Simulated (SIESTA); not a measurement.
**CuO in SIESTA: convergence with k mesh**

Input of the first run (k mesh 2 × 2 × 1); the others differ in this setting and in those tied to it:

CuO.fdf

```
SystemName                      CuO
SystemLabel                     CuO
NumberOfSpecies                 2
NumberOfAtoms                   4
%block ChemicalSpeciesLabel
  1  29 Cu
  2   8 O
%endblock ChemicalSpeciesLabel

LatticeConstant                 1.0 Ang
%block LatticeVectors
     2.8795009639     0.0000000000     0.0000000000
     0.0390727580     2.8792794796     0.0000000000
     0.0174953863     0.0172449008     5.1763391994
%endblock LatticeVectors
AtomicCoordinatesFormat         Fractional
%block AtomicCoordinatesAndAtomicSpecies
    -0.0130100000     0.5065550000    -0.0001290000  1  Cu
     0.4863870000     0.0009910000     0.5025370000  1  Cu
     0.9959260000    -0.0093790000     0.7470280000  2  O
     0.0000390000     0.9917150000     0.2500130000  2  O
%endblock AtomicCoordinatesAndAtomicSpecies

%block kgrid.MonkhorstPack
    2   0   0  0.0
    0   2   0  0.0
    0   0   1  0.0
%endblock kgrid.MonkhorstPack
XC.Functional                   GGA
XC.Authors                      PBEsol
PAO.BasisSize                   DZP
PAO.EnergyShift                 0.003 Ry
Mesh.Cutoff                     800 Ry
OccupationFunction              FD
ElectronicTemperature           0.05 eV
MaxSCFIterations                120
SCF.MustConverge                false
SCF.Mixer.Method                Pulay
SCF.Mixer.Weight                0.25
SCF.Mixer.History               8
SCF.DM.Tolerance                5.0e-05
SCF.H.Tolerance                 1.0e-03 eV
WriteForces                     true
Charge.Mulliken                 end
%block PAO.Basis
  Cu 5
  n=3 0 2
    2.374 0.000
  n=4 0 2
    7.224 0.000
  n=3 1 2
    2.662 0.000
  n=4 1 1
    7.224
  n=3 2 2
    4.908 0.000
%endblock PAO.Basis
```

Potentials or basis: PseudoDojo 0.4 standard (PBEsol files), DZP (energy shift 0.003 Ry; two zetas on semicore shells).

Launch:

```bash
$ siesta < CuO.fdf > CuO.out 2>&1
```

The cell isn't the ideal one: atoms moved at random, drawn with an rms of 0.05 Å.

The cell comes from a database or a generator and needn't be the stable form of this composition.

Hardware: 1 thread of Intel(R) Xeon(R) 6975P-C (Granite Rapids) (shared host).

Question: The values tried are 2 × 2 × 1, 4 × 4 × 2, 5 × 5 × 3, 6 × 6 × 4, 8 × 8 × 4, 9 × 9 × 5, 11 × 11 × 6, loosest first. From which on does the pressure stay within 0.1 GPa of the tightest run that finished?

Answer: From 6 × 6 × 4 on.

| k mesh | energy less the tightest run, at zero smearing (meV/atom) | pressure (GPa) | largest force (eV/Å) | SCF cycles | CPU time (s) | peak memory (GiB) |
| --- | --- | --- | --- | --- | --- | --- |
| 2 × 2 × 1 | 320.63 | 5.86 | 0.440 | 13 | 32 | 0.33 |
| 4 × 4 × 2 | -22.13 | -0.29 | 0.765 | 12 | 32 | 0.33 |
| 5 × 5 × 3 | -2.32 | -0.46 | 0.709 | 13 | 34 | 0.33 |
| 6 × 6 × 4 | -3.42 | -0.31 | 0.691 | 13 | 38 | 0.33 |
| 8 × 8 × 4 | -3.46 | -0.27 | 0.689 | 12 | 39 | 0.33 |
| 9 × 9 × 5 | 0.33 | -0.24 | 0.701 | 12 | 43 | 0.33 |
| 11 × 11 × 6 | 0.00 | -0.26 | 0.690 | 12 | 53 | 0.32 |

Against the tightest run, the energy stays within 1 meV/atom from 9 × 9 × 5 on. Not settled before the last step: the largest force (to 0.005 eV/Å). Meshes of other sizes hit other points, so gaps and Fermi surfaces needn't settle smoothly. The tightest run that finished is the yardstick and may itself not be fully converged.

Caveat, for the tightest run too: short orbitals over semicore shells can move pressures by several GPa; the basis of atomic orbitals isn't converged, which shifts pressures, moduli and gaps; the run has no spin polarisation; semilocal functionals often make such compounds metallic where correlation or magnetic order opens a gap, which also shifts bond lengths.
